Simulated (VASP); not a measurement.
The system is CuPt.

```xyz
2
Lattice="1.3623 0.7865 4.2445 -1.3623 0.7865 4.2445 0.0000 -1.5730 4.2445" Properties=species:S:1:pos:R:3 pbc="T T T"
Pt    0.0000    0.0000    6.3667
Cu    0.0000    0.0000    0.0000
```

The cell comes from a database or a generator and needn't be the stable form of this composition.

* Program: VASP 6.6.1
* Task: single point
* Functional: PBEsol
* Potentials or basis: VASP PAW PBE potentials, release 64 (Pt, Cu)
* Cutoff: 520 eV
* k mesh: 11 × 11 × 11
* Occupations: fermi-dirac, width 0.05 eV
* Spin: no spin polarisation

On this cell: pressure -3.8 GPa; largest force under 0.003 eV/Å; band gap on the k mesh none (metal or under the smearing width).

The same run follows on a disturbed copy (atoms moved at random, drawn with an rms of 0.05 Å):

```
CELL_PARAMETERS angstrom
1.36230 0.78652 4.24445
-1.36230 0.78652 4.24445
0.00000 -1.57305 4.24445
ATOMIC_POSITIONS crystal
Pt 0.50287 0.50280 0.48886
Cu 0.99536 0.98498 0.01210
```

Task: What does the disturbed cell give?

Result: The energy (extrapolated to zero smearing) moves by +2.1 meV/atom; pressure -3.7 GPa; largest force 0.159 eV/Å; band gap on the k mesh none (metal or under the smearing width).

Forces in eV/Å, atoms in the order of the input:
```
Pt   0.031 -0.127 -0.089
Cu  -0.031  0.127  0.089
```

Stress tensor (GPa, compression positive):
```
-4.04  0.01  0.04
 0.01 -3.99  0.14
 0.04  0.14 -3.16
```

Caveats: the PAW data sets were made with another functional, which shifts forces and pressure a little.

Timing: of two timed runs behind this (PBEsol single point; inputs of 2 atoms), the shorter took 1.7 min of wall time and the longer 9.5 min, on one MPI rank of Intel Xeon Platinum 8488C (Sapphire Rapids). Launch command: `mpirun -np 1 vasp_std > vasp.out`. The hosts were shared with other jobs.
